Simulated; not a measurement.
A 5-atom cell of Ca2ZnN2 started from a crystallographic database, relaxed with r2SCAN: 5 runs, each a calculation of independent-particle optics. The symmetry is I4/mmm (No. 139, tetragonal); a = 3.571 Å, c = 12.505 Å in the conventional setting, 15.95 Å³ an atom. Around Ca lie 5 N at 2.39–2.53 Å; around Zn lie 2 N at 1.82 Å; around N lie 1 Zn at 1.82 Å and 5 Ca at 2.39–2.53 Å. Calculated for a static, non-magnetic cell.

```xyz
5
Lattice="-1.7856 1.7856 6.2524 1.7856 -1.7856 6.2524 1.7856 1.7856 -6.2524" Properties=species:S:1:pos:R:3 pbc="T T T"
Ca    0.0000    0.0000    4.2129
Ca    0.0000    0.0000    8.2920
Zn    0.0000    0.0000    0.0000
N     0.0000    0.0000    1.8199
N     0.0000    0.0000   10.6849
```

On meshes this coarse, single peaks can be features of the mesh. No local fields, no excitons; the zone sum runs over the cells of the mesh, and ε∞ includes the bands left out of the spectrum. Up to four peaks are listed, those above 15 % of the tallest and inside the complete range; the four can differ from row to row. Rows marked drawn have settings drawn at random (some not listed).

```tsv
functional	k mesh	broadening (eV)	scissors (eV)	range (eV)	settings	direct gap on the mesh before scissors (eV)	ε∞ xx	ε∞ yy	ε∞ zz	complete up to (eV)	tallest peaks of mean ε₂ (eV)
PBE	8×8×8	0.1	0.00	0–12	chosen	1.07	5.89	5.89	9.20	12.0	2.90 3.35 4.70 5.05
r2SCAN	8×8×8	0.1	0.00	0–12	chosen	1.36	5.23	5.23	8.10	12.0	3.15 3.65 5.00 5.50
r2SCAN	4×4×4	0.25	0.00	0–10	drawn	1.36	5.28	5.28	8.23	10.0	3.60 5.40 8.20
LDA	8×8×8	0.03	1.50	0–6	drawn	1.02	4.92	4.92	7.07	6.0	3.60 4.40 4.80 5.60
```

Problem. Estimate from these rows what the further settings give.

| functional | k mesh | broadening (eV) | scissors (eV) | range (eV) | settings |
| --- | --- | --- | --- | --- | --- |
| PBE | 8×8×8 | 0.1 | 0.90 (to HSE06) | 0–12 | chosen |

Solution.

| functional | k mesh | broadening (eV) | scissors (eV) | range (eV) | settings | direct gap on the mesh before scissors (eV) | ε∞ xx | ε∞ yy | ε∞ zz | complete up to (eV) | tallest peaks of mean ε₂ (eV) |
| --- | --- | --- | --- | --- | --- | --- | --- | --- | --- | --- | --- |
| PBE | 8×8×8 | 0.1 | 0.90 (to HSE06) | 0–12 | chosen | 1.07 | 5.17 | 5.17 | 7.63 | 12.0 | 3.80 4.25 5.60 5.95 |

The fundamental gap is indirect (0.76 eV with PBE on 8×8×8); the table holds the direct one.

Cost: 5 timed runs behind this (inputs of 5 atoms) needed 18 to 82 s of wall time each (median 40 s), on 2 threads of AMD EPYC 7R13 (Zen 3). Launch command: `dft run input.yaml --threads 2 --pin off --max-ram 20275MiB --backend cpu --events-out ev --progress --plain --runs-dir out`. The hosts were shared, so the times are rough. The program was a development build.
